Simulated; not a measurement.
Runs of the program on SnS. Symmetry: F-43m, No. 216, cubic system. Conventional cell: a = 6.530 Å, b = 6.530 Å, c = 6.530 Å, α = 90.00°, β = 90.00°, γ = 90.00°. Around Sn (site symmetry -43m) lie 4 S at 2.83 Å. Around S (site symmetry -43m) lie 4 Sn at 2.83 Å. Measurements of this composition are mostly on another form, of space group No. 62.

| task | level | potentials or basis | k mesh | cutoff (eV) | basis error allowed | mesh quality | gap on the mesh (eV) | pressure (GPa) |
| --- | --- | --- | --- | --- | --- | --- | --- | --- |
| band structure | r2SCAN | all-electron LAPW, scalar-relativistic | 7 × 7 × 7 | 191 | 0.001 eV/atom | not flagged | (c) | -0.9 |
| band structure | LDA | all-electron LAPW, scalar-relativistic | 7 × 7 × 7 | 192 | 0.001 eV/atom | not flagged | (b) | (a) |
| band structure | PBEsol | all-electron LAPW, scalar-relativistic | 7 × 7 × 7 | 191 | 0.001 eV/atom | not flagged | 0.32 | -1.8 |
| single point | HSE06 | all-electron PAW datasets made for the crystal | 4 × 4 × 4 | 270 | - | not flagged | 0.56 | -0.7 |
| single point | PBE | all-electron PAW datasets made for the crystal | 4 × 4 × 4 | 240 | - | coarse | - | -0.3 |
| single point | PBE0 | all-electron PAW datasets made for the crystal | 4 × 4 × 4 | 270 | - | not flagged | 1.18 | -0.7 |

Alike in all rows: no spin polarisation; cell as given; smearing fermi-dirac 0.05 eV.

Estimate the missing entries.

(a) -2.9; (b) 0.28; (c) 0.45.

Caveats: some runs use coarse meshes; spin-orbit coupling is left out, which moves the levels of the heavy elements (some runs); the mesh misses the band edges, which the band path finds closer together (some runs).

A k mesh can miss the band edges, and the runs leave out spin-orbit coupling on Sn.

The runs don't all hold the same shells in valence.

Wall time of the runs with 2 atoms in the input: PBE single point, 9.2 s; LDA band structure, 58 s; PBEsol band structure, 67 s; r2SCAN band structure, 81 s; HSE06 single point, 2.3 min; PBE0 single point, 3.6 min. They ran on one thread of Intel Xeon at 2.5 GHz (Skylake/Cascade Lake). Launch command: `dft run input.yaml --threads 1 --pin off --max-ram 3072MiB --backend cpu --events-out ev --progress --plain --runs-dir out`. This isn't a like-for-like benchmark. The hosts were shared, and the program was a development build.
